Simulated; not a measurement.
Energy landscape near a CaGaSi structure

All numbers below come from DFT PBEsol, scalar-relativistic, plane waves, PAW.

Plane waves to 420 eV, a k mesh through Γ of 12×12×10 on the computed 3-atom cell and Gaussian smearing (0.10 eV); no spin polarisation.

Reference cell:

```yaml
crystal:
  lattice:
    - [4.10792, 0.00000, 0.00000]
    - [-2.05396, 3.55756, 0.00000]
    - [0.00000, 0.00000, 4.40848]
  atoms:
    - { symbol: Ca, position: [0.66667, 0.33333, 0.00000] }
    - { symbol: Ga, position: [0.00000, 0.00000, 0.50000] }
    - { symbol: Si, position: [0.33333, 0.66667, 0.50000] }
```

Each variant moves atoms of this cell by the vectors given, if any (Å), and then applies a symmetric strain (tensor components, Cartesian axes). The reference cell isn't relaxed at this level. Energies are per atom at zero smearing, counted from the lowest variant. Pressure is positive in compression.

1. strain (xx yy zz yz xz xy, %) 0.68 0.68 2.18 0.00 0.00 0.00
2. strain (xx yy zz yz xz xy, %) -2.43 -2.43 -5.43 0.00 0.00 0.00
3. strain (xx yy zz yz xz xy, %) 3.53 3.53 -2.47 0.00 0.00 0.00

| result | ΔE (meV/atom) | P (GPa) |
| --- | --- | --- |
| A | 0.0 | -2.91 |
| B | 7.4 | 5.79 |
| C | 15.8 | -4.70 |

(1) Which variant gave which result?

Answers

(1) A is 1, B is 2, C is 3. The pressure falls as the cell grows: from the smallest volume to the largest the variants are 2, 1, 3.

Time and hardware: 3 timed runs behind this (PBEsol single point; inputs of 3 atoms) took 30 to 35 s of wall time each, on one thread (processor not recorded). Launch command: `dft run input.yaml --threads 1 --pin off --max-ram 1331MiB --backend cpu --events-out ev --progress --plain --runs-dir out`. The program was a development build.
